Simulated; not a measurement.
The system is SrCo2As2.

```xyz
5
Lattice="-1.9908 1.9908 5.7244 1.9908 -1.9908 5.7244 1.9908 1.9908 -5.7244" Properties=species:S:1:pos:R:3 pbc="T T T"
Sr    0.0000    0.0000    0.0000
As    0.0000    0.0000    7.4262
As    0.0000    0.0000    4.0226
Co    1.9908    0.0000    2.8622
Co    0.0000    1.9908    2.8622
```

The cell is a database's computed one.

Base run:

```yaml
Program: an electronic-structure code
Functional: PBE
Potentials_or_basis: built-in PAW
Cutoff: "420 eV (not typed: the program's choice for these potentials)"
k_mesh: 8 × 8 × 8
Occupations: fermi-dirac, width 0.05 eV
Spin: collinear spin, ferromagnetic start
Starting_moments: "[0.0, 0.0, 0.0, 3.0, 3.0] μB"
Fixed_moment: 6 μB
```

Its results: pressure 13.1 GPa; site moments Sr +0.18; As +0.25; Co +2.06 μB; largest force 2.216 eV/Å.

Question: After a change of settings the same cell gave: pressure 2.8 GPa; site moments Sr +0.05; As +0.02; Co +0.85 μB; largest force 0.514 eV/Å. Which change was it?
A. fixed moment from 6 μB to 8 μB; moments at the start from [0.0, 0.0, 0.0, 3.0, 3.0] to [0.0, 0.0, 0.0, 4.0, 4.0]
B. fixed moment from 6 μB to 2 μB; moments at the start from [0.0, 0.0, 0.0, 3.0, 3.0] to [0.0, 0.0, 0.0, 1.0, 1.0]
C. fixed moment from 6 μB to 5 μB; moments at the start from [0.0, 0.0, 0.0, 3.0, 3.0] to [0.0, 0.0, 0.0, 2.5, 2.5]
D. fixed moment from 6 μB to 4 μB; moments at the start from [0.0, 0.0, 0.0, 3.0, 3.0] to [0.0, 0.0, 0.0, 2.0, 2.0]

Answer: B.

Caveats: the total moment is fixed, so each spin has its own Fermi level; the thresholds are loose for stress; forces of over 1 eV/Å show positions far from the minimum, so gaps and moduli don't describe the material at rest (some runs).

Run times: 7 timed runs behind this (PBE single point; inputs of 5 atoms) took 22 to 35 s of wall time each (median 31 s), on 2 threads of Arm Neoverse V2. Launch command: `dft run input.yaml --threads 2 --pin off --max-ram 5632MiB --backend cpu --events-out ev --progress --plain --runs-dir out`. The hosts were shared with other jobs. The program was a development build.
